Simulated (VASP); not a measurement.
# SmS under changes of volume

One of the cells (22.344 Å³/atom); the others are scaled copies at fixed shape and fractional positions:

```
Sm S
1.0
     0.00000    2.81655    2.81655
     2.81655    0.00000    2.81655
     2.81655    2.81655    0.00000
Sm S
1 1
Cartesian
  2.8166 2.8166 2.8166
  0.0000 0.0000 0.0000
```

```yaml
Program: VASP 6.6.1
Functional: LDA
Potentials_or_basis: VASP PAW PBE potentials, release 64 (Sm, S)
Cutoff: 520 eV
k_mesh: 8 × 8 × 8
Occupations: fermi-dirac, width 0.05 eV
Spin: collinear spin, ferromagnetic start
Starting_moments: "[5.0, 0.0] μB"
```

```tsv
volume (Å³/atom)	energy over the lowest point (meV/atom)	pressure (GPa)	moment (μB per cell)
21.450	8.50	3.2	5.77
21.897	2.08	1.5	5.79
22.344	0.00	0.0	5.82
22.791	1.93	-1.4	5.84
23.237	?	?	?
```

Task: What does the run at 23.237 Å³/atom give?

Result: Energy over the lowest point 7.49 meV/atom; pressure -2.7 GPa; moment 5.85 μB per cell.

Worked out: A Birch-Murnaghan fit of order 2 (a polynomial in V^(-2/3)) to the other rows has its minimum at 22.34 Å³/atom with B0 = V·E''(V) = 71 GPa. It gives 7.41 meV/atom at 23.237 Å³/atom, against the run's 7.49, and -dE/dV = -2.6 GPa, against -2.7. A straight line through the other rows of the moment, of slope 0.0537 μB per Å³/atom, extrapolates to 5.86 μB, against the run's 5.85.

Energies are extrapolated to zero smearing.

Caveats: the magnetic or orbital state may not be the lowest; the PAW data sets were made with another functional, which shifts forces and pressure a little; without U or exact exchange the f levels are misplaced, which can close gaps and shift moments and volumes.

Run times: 5 timed runs behind this (LDA equation of state; inputs of 2 atoms) needed 43 to 55 s of wall time each (median 48 s), on one MPI rank of Intel Xeon 6975P-C (Granite Rapids). Launch command: `mpirun -np 1 vasp_std > vasp.out`. The hosts were shared, so the times are rough.
